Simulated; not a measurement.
Theory: DFT PBE, scalar-relativistic, plane waves, PAW. Settings: cutoff 420 eV, Γ-centred meshes spaced at most about 0.3 Å⁻¹ (2π included), Gaussian smearing. No spin polarisation.

All energies are static (0 K, no zero-point motion).

Two relaxed structures of PbO:

A.

```yaml
crystal:
  lattice:
    - [6.38765, 0.00000, 0.00000]
    - [0.00000, 5.81321, 0.00000]
    - [0.00000, 0.00000, 4.80309]
  atoms:
    - { symbol: Pb, position: [0.21189, 0.97881, 0.25000] }
    - { symbol: Pb, position: [0.78811, 0.02119, 0.75000] }
    - { symbol: Pb, position: [0.21189, 0.52119, 0.75000] }
    - { symbol: Pb, position: [0.78811, 0.47881, 0.25000] }
    - { symbol: O, position: [0.87512, 0.09716, 0.25000] }
    - { symbol: O, position: [0.12488, 0.90284, 0.75000] }
    - { symbol: O, position: [0.87512, 0.40284, 0.75000] }
    - { symbol: O, position: [0.12488, 0.59716, 0.25000] }
```

B.

```yaml
crystal:
  lattice:
    - [12.77065, 0.00000, 0.00000]
    - [0.00000, 3.58821, 0.00000]
    - [0.00000, 0.00000, 3.76378]
  atoms:
    - { symbol: Pb, position: [0.14305, 0.25000, 0.19130] }
    - { symbol: Pb, position: [0.85695, 0.75000, 0.80870] }
    - { symbol: Pb, position: [0.35695, 0.75000, 0.69130] }
    - { symbol: Pb, position: [0.64305, 0.25000, 0.30870] }
    - { symbol: O, position: [0.81563, 0.25000, 0.43092] }
    - { symbol: O, position: [0.18437, 0.75000, 0.56908] }
    - { symbol: O, position: [0.68437, 0.75000, 0.93092] }
    - { symbol: O, position: [0.31563, 0.25000, 0.06908] }
```

Problem. Which is lower in energy, and by how much?

Solution. A is lower, by 26 meV/atom. A has space group Pbcm (No. 57), 22.3 Å³/atom and a gap of 2.30 eV on its mesh; B has space group Pnma (No. 62), 21.6 Å³/atom and a gap of 1.93 eV. Counting O atoms around Pb (those within 1.25 times the shortest such distance or 1.15 times the sum of covalent radii; a plus sign parts nearer from farther groups), A has Pb 2+2 and B has Pb 3. Origin: A, reached from a cell as deposited in COD, among other starts; B, invented. The lowest form computed isn't among them: it has the litharge type, space group P4/nmm (No. 129), 23.0 Å³/atom, is reached from a measured cell (COD) and lies 17 meV/atom below the best shown.

No dispersion correction is applied, so the spacing and binding between layers, chains or molecules are poorly described (Pbcm, Pnma), and this can change margins and order among such cells. These runs have no spin–orbit coupling, which can matter for Pb. Kohn–Sham gaps at this level usually fall short of measured ones. The missing spin–orbit coupling can work the other way here. Cells relaxed within their symmetry can be saddle points. Some types were kept out of the candidates beforehand, so the set may lack a known form.
